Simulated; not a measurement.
H2O on a (110) slab of Sb (R-3m (No. 166)), 4 planes, outer planes Sb (top) and Sb (bottom), 1 a cell of 55.1 Å², relaxed and still whole (its atoms last):

```
Sb O H
1.0
     8.89356    0.00000    0.00000
     0.24372    6.19714    0.00000
     0.00000    0.00000   26.05091
Sb O H
16 1 2
Direct
  0.01380 0.26380 0.30709
  0.51380 0.26380 0.30709
  0.98620 0.73620 0.30709
  0.48620 0.73620 0.30709
  0.76380 0.76380 0.39007
  0.26380 0.76380 0.39007
  0.73620 0.23620 0.39007
  0.23620 0.23620 0.39007
  0.50374 0.27131 0.48360
  0.00247 0.26906 0.48210
  0.49596 0.73903 0.48382
  0.99550 0.73656 0.48418
  0.25228 0.77339 0.55673
  0.75040 0.77324 0.55687
  0.24521 0.23809 0.55516
  0.75047 0.24036 0.55580
  0.50908 0.45291 0.64623
  0.42223 0.53980 0.63414
  0.58734 0.55722 0.64958
```

Method: DFT PBE+D3(BJ), scalar-relativistic, plane waves, PAW. Plane waves to 420 eV, a k mesh through Γ of 2×3×1 on the computed 19-atom cell and Gaussian smearing (0.10 eV); no spin polarisation. The cell repeats along c with a dipole correction in the vacuum.

It binds with 0.24 eV a molecule against the clean slab and the free molecule (no zero-point or thermal terms); its shortest contact is H–Sb 2.88 Å. Take first-order desorption with no barrier to adsorption, no reaction on the face and an assumed prefactor of 10^13 s⁻¹.

(1) How long does a molecule stay at 473 K?

(2) Where does its peak lie in a desorption experiment heated at 5 K/s?

(3) Is this physisorption or chemisorption?

The clean reference is an ideal cut relaxed in this small cell. Real faces with dangling bonds reconstruct or are passivated, and a lower clean face would weaken the binding, shorten τ and lower T_p.

Answers

(1) τ = ν⁻¹·exp(E/k_BT) with k_BT = 0.0408 eV: E/k_BT = 5.9, so τ ≈ 4×10^-11 s. At about one hit a site a second (10⁻⁶ mbar) the coverage is near τ × 1 s⁻¹, so a layer needs more than atmospheric pressure.

(2) The peak obeys E/(k_B·T_p²) = (ν/β)·exp(−E/k_BT_p). Solving gives T_p ≈ 94 K (E/k_BT_p = 29.5). An error of 0.1 eV in E moves it by about 39 K, and larger molecules have larger prefactors, which lowers it.

(3) The tightest contact, O–Sb 3.42 Å, is 1.67 times the sum of covalent radii, and deformation and lateral interaction add up to -0.01 eV; about 0.02 e cross the plane between them. This is physisorption.

Wall times, where recorded: PBE+D3(BJ) single point (3 runs, 3 to 19 atoms), 3.4 to 21 s each on 4 threads; PBE+D3(BJ) cell relaxation (2 atoms), 33 s on one thread; PBE+D3(BJ) relaxation (4 runs, 3 to 19 atoms), 55 s to 16 min each on 1 to 4 threads. They ran on various Arm Neoverse and Intel Xeon processors (where recorded). Launch command of the longest: `dft run input.yaml --threads 4 --pin off --max-ram 12288MiB --backend cpu --events-out ev --progress --plain --runs-dir out`. Each time covers all that its run computed. Some hosts were shared with other jobs. The program was a development build.
